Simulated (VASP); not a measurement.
# MnRh (Pm-3m) in VASP: a series of runs, part 2 of 2

VASP 6.6.1. Earlier steps stand in the parts before.

**4. Single point, PBE, collinear spin, ferromagnetic start**

Input file INCAR:

```
ADDGRID  = False        
ALGO     = Normal         # electronic algorithm
EDIFF    = 1E-4           # SCF threshold, eV
ENCUT    = 450            # plane-wave cutoff, eV
GGA      = PE             # functional
ISIF     = 2              # what is computed and relaxed
ISMEAR   = 0              # smearing method
ISPIN    = 2              # spin polarisation
LASPH    = True           # aspherical terms in the spheres
LCHARG   = False          # write CHGCAR
LMAXMIX  = 4              # l up to which the mixer works
LORBIT   = 11             # projections on sites
LREAL    = Auto         
LWAVE    = False          # write WAVECAR
MAGMOM   = 0.6 4          # initial moments
NELM     = 100            # most SCF steps
PREC     = Normal         # precision mode
SIGMA    = 0.15           # smearing width, eV
```

Input file KPOINTS:

```
k-points
0
Gamma
  11 11 11
```

Input file POSCAR:

```
MnRh
1.0
    3.0440000000      0.0000000000      0.0000000000
    0.0000000000      3.0440000000      0.0000000000
    0.0000000000      0.0000000000      3.0440000000
Rh Mn
1 1
Direct
    0.5000000000      0.5000000000      0.5000000000
    0.0000000000      0.0000000000      0.0000000000
```

Potentials or basis: VASP PAW PBE potentials, release 64 (Rh, Mn).

Launch:

```sh
$ cat potpaw_PBE.64/Rh/POTCAR potpaw_PBE.64/Mn/POTCAR > POTCAR
$ mpirun -np 1 vasp_std > vasp.out
```

OUTCAR:

```text
EDIFF = 1E-4
   ENCUT = 450
   GGA = PE
   ISIF = 2
   ISMEAR = 0
   ISPIN = 2
   LASPH = True
   LORBIT = 11
   LREAL = Auto
   NELM = 100
   PREC = Normal

 Found     56 irreducible k-points:

 Following reciprocal coordinates:
            Coordinates               Weight
  0.000000  0.000000  0.000000      1.000000
  0.090909  0.000000  0.000000      6.000000
  0.181818  0.000000  0.000000      6.000000
  0.272727  0.000000  0.000000      6.000000
  0.363636  0.000000  0.000000      6.000000
  0.454545  0.000000  0.000000      6.000000
   k-points           NKPTS =     56   k-points in BZ     NKDIM =     56   number of bands    NBANDS=     14
   number of dos      NEDOS =    301   number of ions     NIONS =      2
   total plane-waves  NPLWV =   4096
   dimension x,y,z NGX =    16 NGY =   16 NGZ =   16
   dimension x,y,z NGXF=    32 NGYF=   32 NGZF=   32
   ions per type =               1   1
   NGX,Y,Z   is equivalent  to a cutoff of   8.74,  8.74,  8.74 a.u.
   NGXF,Y,Z  is equivalent  to a cutoff of  17.48, 17.48, 17.48 a.u.
 SYSTEM =  unknown system
   PREC   = normal    normal or accurate (medium, high low for compatibility)
   ISTART =      0    job   : 0-new  1-cont  2-samecut
   ICHARG =      2    charge: 1-file 2-atom 10-const
   ISPIN  =      2    spin polarized calculation?
   LNONCOLLINEAR =      F non collinear calculations
   LSORBIT =      F    spin-orbit coupling
   LASPH  =      T    aspherical Exc in radial PAW
   ENCUT  =  450.0 eV  33.07 Ry    5.75 a.u.   5.27  5.27  5.27*2*pi/ulx,y,z
   NELM   =    100;   NELMIN=  2; NELMDL= -5     # of ELM steps
   EDIFF  = 0.1E-03   stopping-criterion for ELM
   LREAL  =      T    real-space projection
   EDIFFG = 0.1E-02   stopping-criterion for IOM
   NSW    =      0    number of steps for IOM
   IBRION =     -1    ionic relax: 0-MD 1-quasi-New 2-CG
   NFREE  =      0    steps in history (QN), initial steepest desc. (CG)
   ISIF   =      2    stress and relaxation
   ISYM   =      2    0-nonsym 1-usesym 2-fastsym
   POTIM  = 0.5000    time-step for ionic-motion
   TEBEG  =    0.0;   TEEND  =   0.0 temperature during run
   PSTRESS=    0.0 pullay stress
   NELECT =      16.0000    total number of electrons
   NUPDOWN=      -1.0000    fix difference up-down
   EMIN   =  10.00;   EMAX   =-10.00  energy-range for DOS
   EFERMI =   0.00;   METHOD = LEGACY
   ISMEAR =     0;   SIGMA  =   0.15  broadening in eV -4-tet -1-fermi 0-gaus
   EFERMI_NEDOS =   21; number of points for ismear=-14 and -15
   IALGO  =     38    algorithm
   IMIX   =      4    mixing-type and parameters
[... 133 lines left out ...]
      8       6.1307      1.00000
      9       6.4638      1.00000
     10       7.1693      1.00000
     11       7.7571      0.99762
     12       9.2949      0.00000
     13      22.2724      0.00000
     14      22.9252      0.00000

 [... further k-points ...]

 spin component 2

 k-point     1 :       0.0000    0.0000    0.0000
  band No.  band energies     occupation
      1       0.6973      1.00000
      2       3.9127      1.00000
      3       3.9127      1.00000
      4       6.6488      1.00000
      5       6.6489      1.00000
      6       6.6489      1.00000
      7       9.7216      0.00000
      8       9.7217      0.00000
      9      10.6224      0.00000
     10      10.6225      0.00000
     11      10.6225      0.00000
     12      17.1877      0.00000
     13      17.1877      0.00000
     14      17.1877      0.00000
[... 71 lines left out ...]
      1       3.5348      1.00000
      2       4.9459      1.00000
      3       5.0286      1.00000
      4       6.1908      1.00000
      5       6.1908      1.00000
      6       7.3170      1.00000
      7       8.1593      0.16618
      8       8.9360      0.00000
      9       8.9361      0.00000
     10       9.7207      0.00000
     11       9.7660      0.00000
     12      11.1858      0.00000
     13      23.5090      0.00000
     14      23.6655      0.00000

 [... further k-points ...]
[... 5 lines left out ...]
  --------------------------------------------------------------------------------------
  -------------------------------------------------------------------------------------
  Total       -0.4592578     -0.4592578     -0.4592578     -0.0000000      0.0000000     -0.0000000
  in kB      -26.0875412    -26.0875412    -26.0875412     -0.0000000      0.0000000     -0.0000000
  external PRESSURE =     -26.0875412 kB  Pullay stress =       0.0000000 kB

 VOLUME and BASIS-vectors are now :
 -----------------------------------------------------------------------------
  energy-cutoff  :      450.00
  volume of cell :       28.21
      direct lattice vectors                 reciprocal lattice vectors
     3.044000000  0.000000000  0.000000000     0.328515112  0.000000000  0.000000000
     0.000000000  3.044000000  0.000000000     0.000000000  0.328515112  0.000000000
     0.000000000  0.000000000  3.044000000     0.000000000  0.000000000  0.328515112

 POSITION                                       TOTAL-FORCE (eV/Angst)
 -----------------------------------------------------------------------------------
      1.52200      1.52200      1.52200         0.000000      0.000000      0.000000
      0.00000      0.00000      0.00000         0.000000      0.000000      0.000000
 -----------------------------------------------------------------------------------
    total drift:                                0.000000      0.000000      0.000000

  FREE ENERGIE OF THE ION-ELECTRON SYSTEM (eV)
  ---------------------------------------------------
  free  energy   TOTEN  =       -16.5848092859 eV

  energy  without entropy=      -16.5654494631  energy(sigma->0) =      -16.57512937

 total charge

# of ion       s       p       d       tot
------------------------------------------
    1        0.477   0.501   7.439   8.418
    2        0.350   0.335   4.915   5.600
--------------------------------------------------
tot          0.827   0.836  12.354  14.017

 magnetization (x)

# of ion       s       p       d       tot
------------------------------------------
    1       -0.024  -0.025   0.524   0.475
    2        0.022   0.010   3.447   3.478
--------------------------------------------------
tot         -0.001  -0.016   3.971   3.954
```

The run converged, but some of its settings lie outside the range that counts as converged, so its numbers aren't taken as properties of the crystal.

Results:

```yaml
Free_energy: -16.5848 eV
Pressure: -2.6 GPa
Band_gap_on_the_k_mesh: none (metal or under the smearing width)
Net_moment: 4.08 μB per cell
Site_moments: Rh +0.47; Mn +3.48 μB
Valence_electrons_inside_the_program's_atomic_spheres: Rh 8.42; Mn 5.60
```
